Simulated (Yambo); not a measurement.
# GaAs (Pmm2) in Yambo: notebook

Runs on GaAs. Level: PBE. Tasks: optical spectrum.

Program: Yambo 5.3.0. These are calculated values, not measurements. Logs are shortened: lines on timing, memory, paths and dates and some standing lists are left out, and cuts for length are marked.

**1. The crystal as given**

Symmetry: Pmm2, No. 25, orthorhombic system. The conventional cell has a = 2.675 Å, b = 5.269 Å, c = 2.822 Å, α = 90.00°, β = 90.00°, γ = 90.00°. As (site symmetry mm2) has 4 As at 2.68 to 2.82 Å and 2 Ga at 2.82 Å as nearest neighbours. Ga (site symmetry mm2) is surrounded by 4 Ga at 2.68 to 2.82 Å and 2 As at 2.82 Å.

Measurements of this composition are mostly on another form, of space group No. 216.

**2. Optical spectrum, PBE**

The input, optics0.in:

```
optics
chi
Chimod= "IP"
% BndsRnXd
 1 | 34 |
%
% LongDrXd
 1 | 1 | 0 |
%
% QpntsRXd
 1 | 1 |
%
% EnRngeXd
 0 | 10 | eV
%
% DmRngeXd
 0.3 | 0.3 | eV
%
ETStpsXd= 150
```

The input, scf.in:

```
&CONTROL
  calculation = 'scf'
  prefix = 'pwscf'
  outdir = './tmp'
  pseudo_dir = './pseudo'
/
&SYSTEM
  ibrav = 0
  nat = 2
  ntyp = 2
  ecutwfc = 84
  nbnd = 21
  occupations = 'smearing'
  smearing = 'fd'
  degauss = 0.00367493
  force_symmorphic = .true.
/
&ELECTRONS
  conv_thr = 4d-10
  electron_maxstep = 120
  mixing_beta = 0.5
/
ATOMIC_SPECIES
As    74.9216 As.upf
Ga    69.7230 Ga.upf
CELL_PARAMETERS angstrom
   2.6750630000    0.0000000000    0.0000000000
   0.0000000000    5.2694780000    0.0000000000
   0.0000000000    0.0000000000    2.8221000000
ATOMIC_POSITIONS crystal
As     0.0000000000    0.0000000000    0.0006130000
Ga     0.0000000000    0.5000000000    0.6493870000
K_POINTS automatic
10 6 10 0 0 0
```

The input, nscf.in:

```
&CONTROL
  calculation = 'nscf'
  prefix = 'pwscf'
  outdir = './tmp'
  pseudo_dir = './pseudo'
/
&SYSTEM
  ibrav = 0
  nat = 2
  ntyp = 2
  ecutwfc = 84
  nbnd = 34
  occupations = 'smearing'
  smearing = 'fd'
  degauss = 0.00367493
  force_symmorphic = .true.
/
&ELECTRONS
  conv_thr = 1d-08
  diago_full_acc = .true.
  diago_thr_init = 1d-06
/
ATOMIC_SPECIES
As    74.9216 As.upf
Ga    69.7230 Ga.upf
CELL_PARAMETERS angstrom
   2.6750630000    0.0000000000    0.0000000000
   0.0000000000    5.2694780000    0.0000000000
   0.0000000000    0.0000000000    2.8221000000
ATOMIC_POSITIONS crystal
As     0.0000000000    0.0000000000    0.0006130000
Ga     0.0000000000    0.5000000000    0.6493870000
K_POINTS automatic
10 6 10 0 0 0
```

Potentials or basis: PseudoDojo 0.4.1 SR PBE standard.

Command:

```console
$ OMP_NUM_THREADS=1 pw.x -in scf.in > scf.out
$ OMP_NUM_THREADS=1 pw.x -in nscf.in > nscf.out
$ cd tmp/pwscf.save; p2y; mv SAVE ../..; cd ../..
$ OMP_NUM_THREADS=1 yambo
$ OMP_NUM_THREADS=1 yambo -F optics0.in -J optics0 -C optics0_out
```

Yambo's report:

```text
[... sections 02.01 to 02.04 as in the set-up run ...]

  [02.05] Energies & Occupations
  ==============================

  [X] === General ===
  [X] Electronic Temperature                        :  0.258606E-1   300.100    [eV K]
  [X] Bosonic    Temperature                        :  0.258606E-1   300.100    [eV K]
  [X] Finite Temperature mode                       : yes
  [X] El. density                                   :  0.70386E+24 [cm-3]
  [X] Fermi Level                                   :  10.86841 [eV]

  [X] === Gaps and Widths ===
  [X] Conduction Band Min                           :  10.86841 [eV]
  [X] Valence Band Max                              :  10.86841 [eV]
  [X] Filled Bands                                  :  12
  [X] Metallic Bands                                :  13  16
  [X] Empty Bands                                   :   17   34

  [X] === Metallic Characters ===
  [X] N of el / N of met el                         :  28.00000   4.02843
  [X] Average metallic occ.                         :  0.251777

  [WARNING] [X] Metallic system

 [03] Transferred momenta grid and indexing
 ==========================================

 IBZ Q-points                                      :  144
 BZ  Q-points                                      :   600

 K/Q-points units:
 rlu = crystal or reduced units; cc = cartesian coordinates; iku = interal k-units

 Q [  1]        [rlu]:  0.000000  0.000000  0.000000
 Q [  2]        [rlu]:  0.000000  0.000000  0.100000
 Q [  3]        [rlu]:  0.000000  0.000000  0.200000
 Q [  4]        [rlu]:  0.000000  0.000000  0.300000
 Q [  5]        [rlu]:  0.000000  0.000000  0.400000
 Q [  6]        [rlu]:  0.000000  0.000000 -0.500000
[... 42 lines left out ...]
 Q [ 49]        [rlu]:  0.200000  0.000000  0.000000
 Q [ 50]        [rlu]:  0.200000  0.000000  0.100000

 Remaining 94 points informations can be written running with -fatlog

 [04] Dipoles
 ============

  [04.01] Setup: observables and procedures
  =========================================

  [WF-Oscillators/G space/Transverse up loader] Normalization (few states)  min/max  :  0.32320E-17   1.0000

  [WR./optics0//ndb.dipoles]------------------------------------------------------
   Brillouin Zone Q/K grids (IBZ/BZ)                :   144   600   144   600
   RL vectors                                       :   4543 [WF]
   Fragmentation                                    : yes
   Electronic Temperature                           :  300.1000 [K]
   Bosonic    Temperature                           :  300.1000 [K]
   DIP band range                                   :    1   34
   DIP band range limits                            :  16  13
   DIP e/h energy range                             : -1.000000 -1.000000 [eV]
   RL vectors in the sum                            :   4543
   [r,Vnl] included                                 : yes
   Bands ordered                                    : yes
   Direct v evaluation                              : no
   Approach used                                    : G-space v
   Dipoles computed                                 : R V P [G-space]
   Wavefunctions                                    : Perdew, Burke & Ernzerhof(X)+Perdew, Burke & Ernzerhof(C)

  [WARNING] [r,Vnl^pseudo] included in position and velocity dipoles.

  [WARNING] In case H contains other non local terms, these are neglected

 [05] Optics
 ===========

 [X-CG] R(p) Tot o/o(of R):   34825  173915     100

 [WARNING] The system is a metal but Drude term not included.
```

Wall time 3.3 min (1 thread of Arm Neoverse V2, shared host); peak memory 0.3 GiB.

Results:

```yaml
Band_gap_on_the_k_mesh_mean-field_level: none (metal or under the smearing width)
```

Dielectric function (along the field direction of the input):
```csv
energy (eV),real part,imaginary part
0.27,68.53,71.08
0.74,21.05,36.74
1.28,15.39,47.07
1.74,-2.42,34.15
2.28,-11.87,18.60
2.82,-7.77,12.28
3.29,-6.87,8.30
3.83,-4.85,4.99
4.36,-2.21,4.34
4.83,-1.74,4.83
5.37,-2.51,4.46
5.84,-2.03,3.59
6.38,-2.09,3.08
6.91,-1.51,2.93
7.38,-2.09,2.60
7.92,-1.82,1.60
8.46,-1.36,1.19
8.93,-0.88,1.06
9.46,-0.61,1.04
10.00,-0.48,1.18
```

Caveat: the intraband (Drude) term of the metal is left out; the ground state has no gap, which makes the many-body step unreliable; spectra need much finer meshes, so this one isn't converged; independent-particle spectra lack excitons.

**3. Optical spectrum, PBE**

The input, optics1.in:

```
optics
chi
Chimod= "HARTREE"
% BndsRnXd
 1 | 34 |
%
NGsBlkXd= 3 Ry
% LongDrXd
 1 | 1 | 0 |
%
% QpntsRXd
 1 | 1 |
%
% EnRngeXd
 0 | 30 | eV
%
% DmRngeXd
 0.3 | 0.3 | eV
%
ETStpsXd= 300
```

scf.in is that of step 2.

nscf.in is that of step 2.

Potentials or basis: PseudoDojo 0.4.1 SR PBE standard.

Command:

```console
$ OMP_NUM_THREADS=1 pw.x -in scf.in > scf.out
$ OMP_NUM_THREADS=1 pw.x -in nscf.in > nscf.out
$ cd tmp/pwscf.save; p2y; mv SAVE ../..; cd ../..
$ OMP_NUM_THREADS=1 yambo
$ OMP_NUM_THREADS=1 yambo -F optics1.in -J optics1 -C optics1_out
```

Yambo's report:

```text
[... sections 02.01 to 02.04 as in the set-up run ...]

  [02.05] Energies & Occupations
  ==============================

  [X] === General ===
  [X] Electronic Temperature                        :  0.258606E-1   300.100    [eV K]
  [X] Bosonic    Temperature                        :  0.258606E-1   300.100    [eV K]
  [X] Finite Temperature mode                       : yes
  [X] El. density                                   :  0.70386E+24 [cm-3]
  [X] Fermi Level                                   :  10.86841 [eV]

  [X] === Gaps and Widths ===
  [X] Conduction Band Min                           :  10.86841 [eV]
  [X] Valence Band Max                              :  10.86841 [eV]
  [X] Filled Bands                                  :  12
  [X] Metallic Bands                                :  13  16
  [X] Empty Bands                                   :   17   34

  [X] === Metallic Characters ===
  [X] N of el / N of met el                         :  28.00000   4.02843
  [X] Average metallic occ.                         :  0.251777

  [WARNING] [X] Metallic system

 [03] Transferred momenta grid and indexing
 ==========================================

 IBZ Q-points                                      :  144
 BZ  Q-points                                      :   600

 K/Q-points units:
 rlu = crystal or reduced units; cc = cartesian coordinates; iku = interal k-units

 Q [  1]        [rlu]:  0.000000  0.000000  0.000000
 Q [  2]        [rlu]:  0.000000  0.000000  0.100000
 Q [  3]        [rlu]:  0.000000  0.000000  0.200000
 Q [  4]        [rlu]:  0.000000  0.000000  0.300000
 Q [  5]        [rlu]:  0.000000  0.000000  0.400000
 Q [  6]        [rlu]:  0.000000  0.000000 -0.500000
[... 42 lines left out ...]
 Q [ 49]        [rlu]:  0.200000  0.000000  0.000000
 Q [ 50]        [rlu]:  0.200000  0.000000  0.100000

 Remaining 94 points informations can be written running with -fatlog

 [04] Dipoles
 ============

  [04.01] Setup: observables and procedures
  =========================================

  [WF-Oscillators/G space/Transverse up loader] Normalization (few states)  min/max  :  0.32320E-17   1.0000

  [WR./optics1//ndb.dipoles]------------------------------------------------------
   Brillouin Zone Q/K grids (IBZ/BZ)                :   144   600   144   600
   RL vectors                                       :   4543 [WF]
   Fragmentation                                    : yes
   Electronic Temperature                           :  300.1000 [K]
   Bosonic    Temperature                           :  300.1000 [K]
   DIP band range                                   :    1   34
   DIP band range limits                            :  16  13
   DIP e/h energy range                             : -1.000000 -1.000000 [eV]
   RL vectors in the sum                            :   4543
   [r,Vnl] included                                 : yes
   Bands ordered                                    : yes
   Direct v evaluation                              : no
   Approach used                                    : G-space v
   Dipoles computed                                 : R V P [G-space]
   Wavefunctions                                    : Perdew, Burke & Ernzerhof(X)+Perdew, Burke & Ernzerhof(C)

  [WARNING] [r,Vnl^pseudo] included in position and velocity dipoles.

  [WARNING] In case H contains other non local terms, these are neglected

 [05] Optics
 ===========

 [X-CG] R(p) Tot o/o(of R):   34825  173915     100

 [WARNING] The system is a metal but Drude term not included.
```

o-optics1.eel_q1_inv_rpa_dyson:

```text
# Electron Energy Loss @ Q(1):  0.707106781     0.707106781      0.00000000    [q->0 direction]
#
# [ X ] Hartree size                              :  29
# [GEN] GF Energies                               : Perdew, Burke & Ernzerhof(X)+Perdew, Burke & Ernzerhof(C)
# [GEN] Green`s Function                          : Retarded
#
# [GEN] Gauge                                     : Length
# [GEN] [r,Vnl] included                          : yes
#
#    E[1] [eV]          Im(eel)            Re(eel)            Im(eel_o)          Re(eel_o)
#
        0.000000           0.16030E-17       -0.007211           0.24456E-19       -0.007148
        0.100334           0.002660          -0.007157           0.002628          -0.007101
        0.200669           0.005438          -0.007062           0.005370          -0.007026
        0.301003           0.008332          -0.007056           0.008221          -0.007054
        0.401338           0.011285          -0.007140           0.011122          -0.007182
        0.501672           0.014499          -0.007384           0.014268          -0.007492
[... 292 lines left out ...]
        29.89967           0.171980          -1.201694           0.192625          -1.234299
        30.00000           0.169499          -1.199423           0.191271          -1.231908
#
```

o-optics1.eps_q1_inv_rpa_dyson:

```text
# Absorption @ Q(1):  0.707106781     0.707106781      0.00000000    [q->0 direction]
#
# [ X ] Hartree size                              :  29
# [GEN] GF Energies                               : Perdew, Burke & Ernzerhof(X)+Perdew, Burke & Ernzerhof(C)
# [GEN] Green`s Function                          : Retarded
#
# [GEN] Gauge                                     : Length
# [GEN] [r,Vnl] included                          : yes
#
#    E[1] [eV]          Im(eps)            Re(eps)            Im(eps_o)          Re(eps_o)
#
        0.000000           0.30829E-13        138.6804           0.47863E-15        139.8953
        0.100334           45.62897           122.7678           45.83434           123.8671
        0.200669           68.45369           88.88802           68.66677           89.83951
        0.301003           69.88972           59.18857           70.06168           60.11178
        0.401338           63.28458           40.03848           63.45463           40.97222
        0.501672           54.76523           27.89035           54.93838           28.84857
[... 292 lines left out ...]
        29.89967           0.116704           0.815456           0.123430           0.790914
        30.00000           0.115514           0.817410           0.123068           0.792641
#
```

It took 3.9 min on 1 thread of Arm Neoverse V2, shared host; peak memory 1.1 GiB.

Results:

```yaml
Band_gap_on_the_k_mesh_mean-field_level: none (metal or under the smearing width)
Peak_of_the_energy-loss_function: 12.5 eV
```

Dielectric function (along the field direction of the input):
```tsv
energy (eV)	real part	imaginary part
0.30	59.19	69.89
0.90	22.85	32.63
1.61	-0.82	35.25
2.31	-11.71	17.70
3.01	-7.84	10.30
3.61	-6.04	5.94
4.31	-2.70	3.90
5.02	-1.88	4.43
5.72	-2.22	3.32
6.32	-2.02	2.89
7.02	-1.43	2.60
7.73	-1.92	1.80
8.43	-1.38	1.11
9.03	-0.85	0.84
9.73	-0.41	0.79
10.43	-0.39	1.00
11.14	-0.45	0.58
11.74	-0.19	0.45
12.44	0.00	0.32
13.14	0.25	0.37
13.85	0.29	0.42
14.45	0.29	0.42
15.15	0.32	0.35
15.85	0.41	0.29
16.56	0.49	0.28
17.16	0.55	0.28
17.86	0.58	0.29
18.56	0.60	0.29
19.26	0.65	0.32
19.97	0.61	0.28
```

Energy-loss function:
| energy (eV) | loss |
| --- | --- |
| 0.0 | 0.000 |
| 1.3 | 0.020 |
| 2.6 | 0.054 |
| 3.9 | 0.107 |
| 5.2 | 0.180 |
| 6.5 | 0.254 |
| 7.8 | 0.270 |
| 9.1 | 0.635 |
| 10.4 | 0.870 |
| 11.7 | 1.885 |
| 13.0 | 2.024 |
| 14.3 | 1.615 |
| 15.7 | 1.270 |
| 17.0 | 0.758 |
| 18.3 | 0.667 |
| 19.6 | 0.672 |
| 20.9 | 0.514 |
| 22.2 | 0.533 |
| 23.5 | 0.488 |
| 24.8 | 0.349 |
| 26.1 | 0.266 |
| 27.4 | 0.224 |
| 28.7 | 0.198 |
| 30.0 | 0.169 |

Caveat: the intraband (Drude) term of the metal is left out; the ground state has no gap, which makes the many-body step unreliable; spectra need much finer meshes, so this one isn't converged; these spectra lack excitons.
